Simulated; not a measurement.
**Calculated ¹⁴N nuclear quadrupole resonance for BH6N**

Cell: a computed structure from the Materials Project (it need not be an observed phase), taken as it stands.

Space group Cmc2_1 (No. 36); a = 6.0401, b = 6.5148, c = 6.0556 Å.

```
site  Wyckoff  site symmetry       x       y       z
   B       4a            m..  0.5000  0.6526  0.2906
  H3       4a            m..  0.5000  0.6864  0.9333
  H5       8b              1  0.6374  0.8752  0.0517
  H9       4a            m..  0.5000  0.7670  0.4502
 H11       8b              1  0.1657  0.0440  0.2905
   N       4a            m..  0.5000  0.7834  0.0684
```

One atom of each set is listed; the run and its k-mesh use a cell of 16 atoms with edges of 4.44, 4.44, 6.06 Å.

Computed with an electronic-structure code: DFT, r2SCAN, plane waves and PAW, scalar-relativistic, 500 eV cutoff, Γ-centred 7×7×5 k-points, Fermi–Dirac smearing 0.05 eV.

¹⁴N: I = 1, Q = 20.44 mb (year-2017 value). Static lattice, zero field.

(1) Predict the zero-field ¹⁴N lines of each site.

Answers

(1) For I = 1 the lines are ν± = (3/4)|C_Q|(1 ± η/3) and ν₀ = |C_Q|η/2.

```csv
site,atoms,V_zz (10²¹ V/m²),C_Q (MHz),η,line frequencies (MHz)
N,2,-2.72,-1.34,0.05,"0.0325, 0.992, 1.02"
```

The largest force is 0.5 eV/Å, so the atoms aren't at the calculated equilibrium and relaxing them would move these values.

Hardware: 1 thread of Intel Xeon Platinum 8375C CPU @ 2.90GHz (Ice Lake) (x86_64; 44 cores open to the job, memory cap 2.5 GiB, no GPU), a shared host with a load of 0.5 a core. Wall time 36 s, CPU time 36 s, peak memory 0.67 GiB.
